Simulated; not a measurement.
input.yaml

```yaml
crystal:
  lattice:
    - [-2.0507567684, 2.0507567684, 3.4050314919]
    - [2.0507567684, -2.0507567684, 3.4050314919]
    - [2.0507567684, 2.0507567684, -3.4050314919]
  atoms:
    - { symbol: Sr, position: [0.0, 0.0, 0.0] }
    - { symbol: C, position: [0.4080240998, 0.4080240998, 0.0] }
    - { symbol: C, position: [0.5919759002, 0.5919759002, 0.0] }
basis:
  ecutwfc: 500
kpoints:
  mp_grid: { grid: [10, 10, 10] }
hamiltonian:
  xc: r2scan
scf:
  occupations: { method: gaussian, width: 0.02 }
output:
  forces: true
  stress: true
  eigenvalues: true
relax:
  adjacent_minimum: "off"
  f_tol: 0.005
  max_steps: 80
  cell: { stress_tol: 0.05 }
```

Command:
```bash
dft run input.yaml --threads 1 --pin off --max-ram 2560MiB --backend cpu --events-out ev --progress --plain --runs-dir out
```

These are results of DFT r2SCAN, scalar-relativistic, plane waves, PAW, not measurements.

Part of what the program printed, abridged (final results; tables in files aren't shown):

```
SCF 4 converged in 4 iterations: F = -4058.869478 eV  dr2 = 1.44e-11
SCF converged after 4 iterations
Free energy (F): -4058.869478 eV
Harris-Foulkes:  -4058.869478 eV  (|F-HF|=4.55e-12)
Internal energy: -4058.869478 eV  (E = F + TS)
E sigma→0 (E₀):  -4058.869478 eV
Fermi energy:    5.461069 eV
--- Per-component energies (eV) ---
  E_band       = -122.968602
  E_kinetic    = 418.152023
  E_local      = -905.350049  (includes V_loc(G=0)·N_el)
  E_nonlocal   = 257.026996
  E_hartree    = 225.332605
  E_xc         = -256.709017
  E_vxc        = -306.134525  (∫ρ·V_xc dr)
  E_paw        = -2916.551333  (= ΣΔE_a)
  E_vpaw       = -53.924974  (= ΣTr[D̂ρ^β])
  E_aug_tail   = 0.000006  (compensation charges beyond the density's cutoff)
  E_vtau       = 16.596694  (kinetic-family band-sum trace: ∫τ·v_τ [+ j·A + Jᵃ·Aᵃ] dr)
  E_ewald      = -880.575127
  E_core_change = -0.195584  (= ΣΔE_core)
  E_smearing   =  0.000000  (= −TS)
--- Forces (eV/Å), atoms counted from 1 ---
  atom   1  Sr     0.00000000     0.00000000     0.00000000
  atom   2  C      0.00000000     0.00000000    -0.00075162
  atom   3  C      0.00000000     0.00000000     0.00075162
--- Stress (GPa, compression-positive) ---
       -0.001588       0.000000       0.000000
        0.000000      -0.001588       0.000000
        0.000000       0.000000       0.006483
  P = ⅓ Tr σ = 0.0011 GPa (0.011 kbar)
--- Band table (eV; the first three rows and the last of 102) ---
  k-point 0: bands = ["-29.8089", "-11.1771", "-11.1771", "-11.0614", "-8.6976", "1.8428", "2.3264", "3.6543", "3.6543", "8.4168", "8.4168", "9.6057", "10.5002"]
  k-point 1: bands = ["-29.8064", "-11.2427", "-11.1911", "-11.0674", "-8.5987", "1.7694", "2.2862", "3.4748", "3.5937", "8.1436", "8.7969", "9.9704", "10.8563"]
  k-point 2: bands = ["-29.7999", "-11.3606", "-11.2276", "-11.0833", "-8.4314", "1.6159", "2.1491", "3.3426", "3.4719", "7.5565", "9.8152", "10.9466", "11.4213"]
  k-point 101: bands = ["-29.7961", "-11.2770", "-11.2253", "-11.2253", "-8.5575", "0.5344", "3.2756", "3.2756", "4.4375", "8.3427", "11.2524", "11.9351", "11.9351"]
--- Relaxed structure (3 steps of the walk, 2 accepted, 1 SCFs on fresh bases) ---
  F+E_penalty+E_count = -4058.86947830 eV   max|allowed force component| = 7.516e-4 eV/Å   (the final SCF, on the basis selected at the relaxed cell)
  cell:  # Å, volume = 57.2262 Å³
    - [-2.05045794, 2.05045794, 3.40277683]
    - [2.05045794, -2.05045794, 3.40277683]
    - [2.05045794, 2.05045794, -3.40277683]
  atoms:
    - { symbol: Sr, position: [0.0, 0.0, 0.0] }
    - { symbol: C, position: [0.40795800, 0.40795800, 0.0] }
    - { symbol: C, position: [0.59204199, 0.59204199, 0.0] }
```

The relaxation met its thresholds.

The run took 42 s on 1 thread of Intel(R) Xeon(R) Platinum 8488C (Sapphire Rapids), with other jobs on the host, peak memory 0.64 GiB.